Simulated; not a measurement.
BiClO:

```xyz
6
Lattice="3.8855 0.0000 0.0000 0.0000 3.8855 0.0000 0.0000 0.0000 7.3489" Properties=species:S:1:pos:R:3 pbc="T T T"
Bi    0.0000    1.9428    4.9308
Bi    1.9428    0.0000    2.4181
Cl    1.9428    0.0000    6.2671
Cl    0.0000    1.9428    1.0818
O     1.9428    1.9428    3.6745
O     0.0000    0.0000    3.6745
```

Base run:

| Property | Result |
| --- | --- |
| Program | unnamed code |
| Functional | PBEsol |
| Potentials or basis | built-in PAW |
| Cutoff | 420 eV |
| Density cutoff | 1680 eV |
| k mesh | 7 × 7 × 4 |
| Occupations | fermi-dirac, width 0.05 eV |
| Spin | spin-orbit coupling, no magnetisation |

Its results: band gap on the k mesh 2.22 eV, indirect (least direct gap 2.60 eV); pressure 0.2 GPa; largest force 0.218 eV/Å.

Q: After a change of settings the same cell gave: band gap on the k mesh 2.52 eV, indirect (least direct gap 2.92 eV); pressure -0.2 GPa; largest force 0.097 eV/Å. Which change was it?
A. functional from PBEsol to LDA; spin from spin-orbit coupling, no magnetisation to no spin polarisation; potential files from those of the base run to others of the same set
B. functional from PBEsol to LDA; k mesh from 7 × 7 × 4 to 5 × 5 × 3
C. functional from PBEsol to BLYP; spin from spin-orbit coupling, no magnetisation to no spin polarisation; potential files from those of the base run to others of the same set
D. spin from spin-orbit coupling, no magnetisation to no spin polarisation; potential files from those of the base run to others of the same set

A: D.

Spin-orbit coupling splits the band edges, which narrows the gap.

Caveats: the PAW data sets come from PBE, with cores solved anew for the run's functional, which leaves a small shift of forces and pressure; spin-orbit coupling is left out, which as a rule narrows the gap of such compounds by several tenths of an eV (some runs).

Not every run made on this cell is shown here.

Timing: 8 timed runs behind this (inputs of 6 atoms) took 11 s to 4.6 min of wall time each (median 45 s), on 2 threads of various Arm Neoverse and Intel Xeon processors. Among them: LDA band structure, 17 s; PBEsol band structure, 17 s; BLYP band structure, 22 s; LDA band structure with spin-orbit coupling, 68 s; PBEsol band structure with spin-orbit coupling (2 runs), 2.2 to 2.5 min each. This isn't a like-for-like benchmark. The hosts were shared, so the times are rough. The program was a development build.
